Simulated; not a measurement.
## P4N6O: where the heat goes in a short trajectory

All numbers below come from DFT PBE, scalar-relativistic, plane waves, PAW. Settings: plane waves to 420 eV, k-mesh 2×2×2 (shifted by 0.5, 0.5, 0.5 steps), Fermi–Dirac smearing 0.052 eV. The mesh is coarse. No spin polarisation.

22 atoms start on the lattice sites below (V = 297.0 Å³, 1.01 times the source cell's; static pressure -1.94 GPa, largest force component 0.08 eV/Å) with velocities drawn for 600 K; Langevin thermostat aiming at the same temperature, fixed cell, 182 steps of 2 fs.

```
P N O
1.0
     6.18110    0.00000    0.00000
     0.00000    6.94898    0.00000
     0.00000    0.00000    6.91464
P N O
8 12 2
Direct
  0.00000 0.50000 0.81377
  0.50000 0.00000 0.68623
  0.00000 0.50000 0.18623
  0.50000 0.00000 0.31377
  0.29373 0.35986 0.50000
  0.79373 0.14014 0.00000
  0.70627 0.64014 0.50000
  0.20627 0.85986 0.00000
  0.17514 0.37857 0.70158
  0.67514 0.12143 0.79842
  0.82486 0.62143 0.70158
  0.32486 0.87857 0.79842
  0.82486 0.62143 0.29842
  0.32486 0.87857 0.20158
  0.17514 0.37857 0.29842
  0.67514 0.12143 0.20158
  0.39748 0.13673 0.50000
  0.89748 0.36327 0.00000
  0.10252 0.63673 0.00000
  0.60252 0.86327 0.50000
  0.50000 0.50000 0.50000
  0.00000 0.00000 0.00000
```

```csv
t (fs),T (K),kinetic energy (meV/atom),potential energy over the first frame (meV/atom),P with the kinetic part (GPa)
0.0,573,74.0,0.0,-1.36
26.0,396,51.2,47.8,-1.38
52.0,530,68.5,50.9,0.47
78.0,891,115.2,68.4,-1.40
104.0,630,81.5,61.4,-0.90
130.0,560,72.4,69.1,-0.45
156.0,494,63.9,94.8,0.50
182.0,775,100.2,48.5,0.20
208.0,657,84.9,68.4,-0.06
234.0,555,71.8,101.1,-0.18
260.0,609,78.7,82.4,-0.45
286.0,493,63.7,87.4,-2.16
312.0,569,73.5,65.6,-0.48
338.0,641,82.9,84.6,-2.18
364.0,520,67.2,78.8,-0.60
```

T counts 3N degrees of freedom. Means over every step of the second half, not only the rows shown: T = 591 K, kinetic energy 76.4 meV/atom, potential energy 77.5 meV/atom, P = -1.00 GPa.

Problem. Does the potential energy follow equipartition for harmonic vibrations?

Solution. In a harmonic crystal each vibration holds as much potential as kinetic energy on average; T is counted on all 3N degrees of freedom here, and the thermostat also drives the centre of mass, which has no potential energy, so the share is (N − 1)/N of the kinetic energy, 72.9 meV/atom. The run has 77.5, a ratio of 1.06. That is near one, as for a crystal vibrating about its sites. So short a run gives a rough mean.

Problem. Split the rise of pressure into the kinetic part and the rest. Can a thermal Grüneisen parameter be estimated?

Solution. The program counts the kinetic part as N k_B T/V = 0.60 GPa. The pressure lies 0.95 GPa over the static one in all, so the forces add 0.34 GPa. For a harmonic mode with ω ∝ V^(−γ) and an amplitude that scales with the cell, the forces add (2γ − 2/3)U/V, which needs no equipartition; when U equals the kinetic energy K, this and the kinetic part 2K/(3V) sum to the Mie–Grüneisen γE_th/V. With U = N × 77.5 meV, γ = 1/3 + V ΔP_forces/(2U) = 0.52, for harmonic vibrations a mean over the modes weighted by their potential energy, for uniform scaling of the cell (in a layered or otherwise anisotropic crystal this differs from γ under hydrostatic pressure). Most solids fall between 1 and 3, and tetrahedral, framework and layered ones often lower; anharmonic motion and pressure swings in a cell of 22 atoms make this value uncertain by tenths or more. The mean pressure differs by 1.3 GPa between the two halves of this window, worth 0.7 in γ, so slow motion isn't averaged out and the value is a rough guess.

Cost: 1 run of about 31 core-minutes (earlier runs that led there not counted), on Arm Neoverse V1 (shared hosts).